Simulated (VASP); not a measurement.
The system is KMnF3.

```
Mn K F
1.0
     4.18930    0.00000    0.00000
     0.00000    4.18930    0.00000
     0.00000    0.00000    4.18930
Mn K F
1 1 3
Direct
  0.00000 0.00000 0.00000
  0.50000 0.50000 0.50000
  0.00000 0.00000 0.50000
  0.00000 0.50000 0.00000
  0.50000 0.00000 0.00000
```

```yaml
Program: VASP 6.6.1
Task: relaxation of cell and atoms
Functional: LDA
Potentials_or_basis: VASP PAW LDA potentials, release 64 (Mn_pv, K_sv, F)
Cutoff: 600 eV
k_mesh: 6 × 6 × 6
Occupations: gaussian, width 0.02 eV
Spin: collinear spin, ferromagnetic start
Starting_moments: "[4.0, 0.0, 0.0, 0.0, 0.0] μB"
```

At the start: pressure -4.7 GPa; volume 14.70 Å³/atom.

Q: Where does the relaxation end?

A: Over 3 steps the energy falls by 14.8 meV/atom and the volume is 13.76 Å³/atom (-6.4 %); space group Pm-3m (No. 221, to 0.05 Å); moment 5.00 μB per cell.

Step by step:
```tsv
step	energy change (eV)	largest force (eV/Å)	pressure (GPa)	volume (Å³)
1	0.0000	0.0000	-4.72	73.52
2	-0.0738	0.0000	-0.24	69.01
3	-0.0739	0.0000	0.02	68.81
```

Final structure:
```yaml
crystal:
  lattice:
    - [4.09789, 0.00000, 0.00000]
    - [0.00000, 4.09789, 0.00000]
    - [0.00000, 0.00000, 4.09789]
  atoms:
    - { symbol: Mn, position: [0.00000, 0.00000, 0.00000] }
    - { symbol: K, position: [0.50000, 0.50000, 0.50000] }
    - { symbol: F, position: [0.00000, 0.00000, 0.50000] }
    - { symbol: F, position: [0.00000, 0.50000, 0.00000] }
    - { symbol: F, position: [0.50000, 0.00000, 0.00000] }
```

The cell as given is a measured one (14.70 Å³/atom); LDA puts the equilibrium volume -6.4 % from it, thermal expansion not counted.

Caveat: a cell with one magnetic atom can't hold antiferromagnetic order, which such compounds often take.

Cost: the LDA cell relaxation behind this (5 atoms in its input) took 65 s on 2 MPI ranks of AMD EPYC 9R45 (Zen 5). The command was `mpirun -np 2 vasp_std > vasp.out`. The host was shared with other jobs, which can slow a run.
